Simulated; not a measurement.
# ZrO2: moving O off its site

ZrO2, Fm-3m, a = 5.070 Å (as given, not relaxed at this level: 3.0 GPa). This isn't the usual stable structure of the compound. The program: r2SCAN, PAW, 500 eV, Γ-centred 6×6×6 mesh on 12 atoms, Gaussian smearing 0.05 eV; no spin polarisation.

```
CELL_PARAMETERS angstrom
5.07000 0.00000 0.00000
0.00000 -5.07000 0.00000
0.00000 0.00000 -5.07000
ATOMIC_POSITIONS crystal
Zr 0.00000 0.50000 0.50000
Zr 0.50000 0.00000 0.50000
Zr 0.50000 0.50000 0.00000
Zr 0.00000 0.00000 0.00000
O 0.25000 0.25000 0.25000
O 0.75000 0.75000 0.25000
O 0.75000 0.25000 0.75000
O 0.25000 0.75000 0.75000
O 0.75000 0.75000 0.75000
O 0.25000 0.25000 0.75000
O 0.25000 0.75000 0.25000
O 0.75000 0.25000 0.25000
```

Atom 5 (O) moves by x along the unit vector (1.000, 0.000, 0.000), with its periodic images; all else is held. y is the free energy of the cell over the start, F the force along the path summed over the moved atoms. Symmetry makes y even in x.

| x (Å) | y (meV) | F (eV/Å) |
| --- | --- | --- |
| -0.300 | 565.5 | 3.86 |
| -0.180 | 200.6 | 2.25 |
| -0.060 | 22.1 | 0.74 |
| 0.000 | 0.0 | 0.00 |
| 0.060 | 22.1 | -0.74 |
| 0.120 | 88.7 | -1.48 |
| 0.150 | 138.9 | -1.86 |
| 0.210 | ? | ? |
| 0.240 | 358.9 | -3.04 |
| 0.270 | 456.1 | -3.44 |

Problem. Fit y = c2 x² + c4 x⁴ to the energies of the other rows, give the force constant, and predict energy and force of the missing row.

Solution. Least squares on the rows shown. y = 6138.1 x² + 1616.7 x⁴. The force constant is 2 c2 = 12.3 eV/Å², for the cell as given, at 3.0 GPa (for all images moving together, not for a lone atom). The force −dy/dx at the missing row is -2.64 eV/Å (computed -2.64). At x = 0.210 the fit asked for gives 273.8 meV. The run gave 273.9 meV, so the fit is 0.1 meV too low, a small miss on the scale of the series.

Run times: 10 of the runs behind this (r2SCAN single point; inputs of 12 atoms) took 8 to 36 s of wall time each (median 28 s), on 2 threads of virtual AMD Turin (Zen 5). Launch command: `dft run input.yaml --threads 2 --pin off --max-ram 5120MiB --backend cpu --events-out ev --progress --plain --runs-dir out`. The hosts were shared, and the program was a development build.
